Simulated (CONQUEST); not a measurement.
Runs of CONQUEST 1.3 on Si. It takes space group Fd-3m (No. 227, cubic). Conventional cell: a = 5.444 Å, b = 5.444 Å, c = 5.444 Å, α = 90.00°, β = 90.00°, γ = 90.00°. Si (site symmetry -43m) has 4 Si at 2.36 Å as nearest neighbours. 

```csv
task,level,potentials or basis,spin,cell,k mesh,smearing,optimiser,max steps of the ions,gap on the mesh (eV),pressure (GPa),V0 of scaled cells (Å³/atom),B0 (GPa)
density of states,LDA-VWN,"PseudoDojo NC LDA, SZP, grid cutoff 120 Ha",off,"atoms moved at random, drawn with an rms of 0.1 Å",6 × 6 × 4,fermi-dirac 0.1 eV,-,-,none,-,-,-
equation of state,PBEsol,"PseudoDojo NC PBEsol, DZP, grid of 36 × 36 × 60 points",off,as given,7 × 7 × 5,fermi-dirac 0.05 eV,-,-,-,-,20.22,(a)
equation of state,LDA,"PseudoDojo NC LDA, DZP, grid of 36 × 36 × 60 points",off,as given,7 × 7 × 5,fermi-dirac 0.05 eV,-,-,-,-,(b),93
relaxation of the atoms,BLYP,"PseudoDojo NC PBE, DZ, grid cutoff 80 Ha","collinear, zero start","atoms relaxed from: atoms moved at random, drawn with an rms of 0.1 Å",5 × 5 × 3,fermi-dirac 0.1 eV,cg,30,1.16,9.1,-,-
single point,BP86,"PseudoDojo NC PBE, DZP, grid cutoff 80 Ha",off,volume scaled by 0.88,5 × 5 × 4,fermi-dirac 0.1 eV,-,-,0.39,19.6,-,-
```

Problem. Estimate the missing entries.

Solution. (a) 94; (b) 19.91.

Caveats: the basis of atomic orbitals isn't converged, which shifts pressures, moduli and gaps; the atomic basis is small (some runs); the DZP basis gives volumes some 2 % larger than converged bases do, and moduli off by several per cent (some runs); the potentials were made for another functional, which shifts forces and pressure (some runs); an odd mesh through Γ misses points on the zone boundary, where band edges often lie (some runs); the box holds several primitive cells, so bands are folded and the points are those of the box's own zone (some runs); the run breaks the cell's symmetry a little (some runs).

A gap of «none» marks a metal or a gap under the smearing width.

Runs at the PBE level aren't shown here.

Run times: 5 timed runs behind this needed 12 s to 6.6 min of wall time each (median 46 s), on one thread of various Intel Xeon processors. Of these: BP86 single point, 18 s; BLYP relaxation, 46 s; PBEsol equation of state, 2.4 min; LDA equation of state, 6.6 min. This isn't a like-for-like benchmark. The hosts were shared with other jobs, which can slow a run.
